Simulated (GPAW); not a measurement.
LuAs:

```
Lu As
1.0
     0.00000    2.83819    2.83819
     2.83819    0.00000    2.83819
     2.83819    2.83819    0.00000
Lu As
1 1
Direct
  0.50000 0.50000 0.50000
  0.00000 0.00000 0.00000
```

The cell is a database's computed one.

```yaml
Program: GPAW 26.7.0
Task: relaxation of cell and atoms
Functional: PBE
Dispersion: D3(BJ)
Potentials_or_basis: GPAW PAW data sets (gpaw-data 1.2.1)
Cutoff: 800 eV
Basis: pw
k_mesh: 8 × 8 × 8
Occupations: fermi-dirac, width 0.05 eV
Spin: no spin polarisation
```

At the start: pressure -2.1 GPa; volume 22.86 Å³/atom.

Q: How do energy, volume and symmetry change on relaxing?

A: Over 11 steps the energy falls by 3.4 meV/atom and the volume is 22.26 Å³/atom (-2.6 %); space group Fm-3m (No. 225, to 0.05 Å).

The path:
```csv
step,energy change (eV),largest force (eV/Å),pressure (GPa),volume (Å³)
1,0.0000,0.0000,-2.05,45.73
2,-0.0023,0.0000,-1.71,45.52
3,-0.0053,0.0000,-1.06,45.16
4,-0.0069,0.0000,-0.20,44.70
5,-0.0060,0.0000,0.73,44.22
6,-0.0060,0.0000,0.70,44.24
7,-0.0062,0.0000,0.63,44.27
8,-0.0064,0.0000,0.54,44.32
9,-0.0066,0.0000,0.42,44.38
10,-0.0068,0.0000,0.28,44.45
11,-0.0069,0.0000,0.13,44.52
```

Final structure:
```yaml
crystal:
  lattice:
    - [0.00000, 2.81311, 2.81311]
    - [2.81311, 0.00000, 2.81311]
    - [2.81311, 2.81311, 0.00000]
  atoms:
    - { symbol: Lu, position: [0.50000, 0.50000, 0.50000] }
    - { symbol: As, position: [0.00000, 0.00000, 0.00000] }
```

Caveat: one-centre terms of the f shell are cut off; the real-space grid changes only in steps as the cell moves; pairwise dispersion overbinds metals, which lowers pressure and volume.

The PBE+D3(BJ) cell relaxation behind this (2 atoms in its input) took 6.6 min of wall time on one thread of Arm Neoverse V1. The host was shared, so the time is rough.
